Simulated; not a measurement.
Zn2SeS:

```
CELL_PARAMETERS angstrom
3.90929 0.00000 0.00000
0.00000 3.90929 0.00000
0.00000 0.00000 5.52212
ATOMIC_POSITIONS crystal
Se 0.00000 0.00000 0.50000
Zn 0.00000 0.50000 0.23694
Zn 0.50000 0.00000 0.76306
S 0.50000 0.50000 0.00000
```

The cell comes from a database or a generator and needn't be the stable form of this composition.

```yaml
Program: an electronic-structure code
Task: single point
Functional: PBE
Potentials_or_basis: built-in PAW
Cutoff: "420 eV (not typed: the program's choice for these potentials)"
k_mesh: 7 × 7 × 5
Occupations: fermi-dirac, width 0.05 eV
Spin: no spin polarisation
```

On this cell: pressure 2.2 GPa; largest force 0.014 eV/Å; band gap on the k mesh 1.61 eV, direct.

The same run follows on a disturbed copy (atoms moved at random, drawn with an rms of 0.05 Å):

```
Se Zn S
1.0
     3.90929    0.00000    0.00000
     0.00000    3.90929    0.00000
     0.00000    0.00000    5.52212
Se Zn S
1 2 1
Direct
  0.99381 0.99114 0.50452
  0.00454 0.48887 0.23833
  0.50478 0.99581 0.75941
  0.49849 0.50406 0.01005
```

Task: What changes?

Result: The energy moves by +7.4 meV/atom; pressure 2.4 GPa; largest force 0.536 eV/Å; band gap on the k mesh 1.60 eV, direct.

Forces in eV/Å, atoms in the order of the input:
```
Se   0.325  0.031 -0.135
Zn  -0.153  0.049  0.114
Zn  -0.302  0.136  0.421
S    0.130 -0.216 -0.400
```

Stress tensor (GPa, compression positive):
```
 3.39  0.01 -0.89
 0.01  1.38 -0.31
-0.89 -0.31  2.41
```

Caveats: odd divisions of the mesh miss points on the zone boundary, where band edges often lie, so the gap on the mesh can be too wide.

Cost: of two timed runs behind this (PBE single point; inputs of 4 atoms), the shorter needed 3.6 s of wall time and the longer 13 s, on 2 threads of Arm Neoverse V2. Launch command: `dft run input.yaml --threads 2 --pin off --max-ram 5120MiB --backend cpu --events-out ev --progress --plain --runs-dir out`. The hosts were shared, and the program was a development build.
